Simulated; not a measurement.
# Band alignment of van der Waals layers

Plane-wave DFT, PBE (D3 dispersion in the geometry where needed), scalar-relativistic PAW potentials, cutoff 420 eV, no spin-orbit coupling; no spin polarisation. Each layer was relaxed alone in vacuum; layers built from a prototype may never have been made or may have a lower form. Levels count down from the vacuum level.

```tsv
layer	valence top (eV)	conduction bottom (eV)
HfS₂ (P-3m1 as a slab, built from a prototype)	6.34	5.13
P (Pmna as a slab)	4.92	4.19
AlP (P-6m2 as a slab, built from a prototype)	5.36	3.01
GaSe (P-6m2 as a slab)	5.83	3.78
```

Problem. Line the vacuum levels up. What type is each pair, where do electrons and holes collect, and what gap is left across the pair?

Solution.
| pair | type | electrons | holes | highest valence top to lowest conduction bottom (eV) |
| --- | --- | --- | --- | --- |
| HfS₂ / P | III (broken) | HfS₂ | P | -0.21 |
| HfS₂ / AlP | II (staggered) | HfS₂ | AlP | 0.23 |
| HfS₂ / GaSe | II (staggered) | HfS₂ | GaSe | 0.70 |
| P / AlP | I (straddling) | P | P | 0.73 |
| P / GaSe | I (straddling) | P | P | 0.73 |
| AlP / GaSe | II (staggered) | GaSe | AlP | 1.58 |

Electrons fall to the conduction band that lies deepest under vacuum, holes rise to the shallowest valence band. Type II parts the carriers (detectors, tunnel transistors once the gap left is small), type I gathers them (emitters), and in type III charge moves over until a dipole builds up, so the rule fails there. It holds best for weak coupling; no stack was computed, and quasiparticle corrections widen the gap of a free layer by about 1 eV or more. That can turn type III into II.

Spin-orbit coupling, left out, can lift the valence top by a tenth of an eV or more in selenides, tellurides and layers of other heavy elements.

Cost: about 6.9 core-minutes for the runs cited, on AMD EPYC 7R43 (Zen 3), Intel Xeon Processor @ 2.70GHz, Arm Neoverse V1 (shared hosts).